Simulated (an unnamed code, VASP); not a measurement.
**AlP: VASP and the unnamed code over several settings**

```xyz
2
Lattice="0.0000 2.7255 2.7255 2.7255 0.0000 2.7255 2.7255 2.7255 0.0000" Properties=species:S:1:pos:R:3 pbc="T T T"
P     4.0882    4.0882    4.0882
Al    0.0000    0.0000    0.0000
```

Single points on this cell with VASP 6.6.1 and the unnamed code. Each row is one pair of runs. Alike in all rows: spin: off; k mesh: 8 × 8 × 8; the unnamed code's potentials, cutoff: unnamed-code PAW, 420 eV.

```tsv
level	smearing	VASP's potentials, cutoff	gap on the k mesh at the Fermi level (eV), VASP	gap on the k mesh at the Fermi level (eV), the unnamed code	least direct gap on the mesh (eV), VASP	least direct gap on the mesh (eV), the unnamed code	pressure (GPa), VASP	pressure (GPa), the unnamed code
PBE	fermi-dirac, width 0.05 eV	VASP PAW PBE potentials, release 64 (P, Al), 520 eV	?	1.57	?	3.35	?	2.7
LDA	gaussian, width 0.02 eV	VASP PAW LDA potentials, release 64 (P, Al), 500 eV	1.43	1.44	3.16	3.15	-0.8	-0.8
PBEsol	fermi-dirac, width 0.05 eV	VASP PAW PBE potentials, release 64 (P, Al), 520 eV	1.43	1.43	3.25	3.24	1.0	1.0
```

Q: Fill in what VASP gave in row 1.

A: gap on the k mesh at the Fermi level (eV): 1.57; least direct gap on the mesh (eV): 3.35; pressure (GPa): 2.6.

Caveats: the PAW data sets were made with another functional, which shifts forces and pressure a little (VASP); the PAW data sets come from PBE, with cores solved anew for the run's functional, which leaves a small shift of forces and pressure (unnamed code).

Wall times: PBE single point in the unnamed code, 1.1 s on one thread. Between them, the runs used 1 to 2 threads of various AMD EPYC and Intel Xeon processors. The times give a sense of scale, and aren't a controlled comparison. The hosts were shared with other jobs. The unnamed code was a development build.
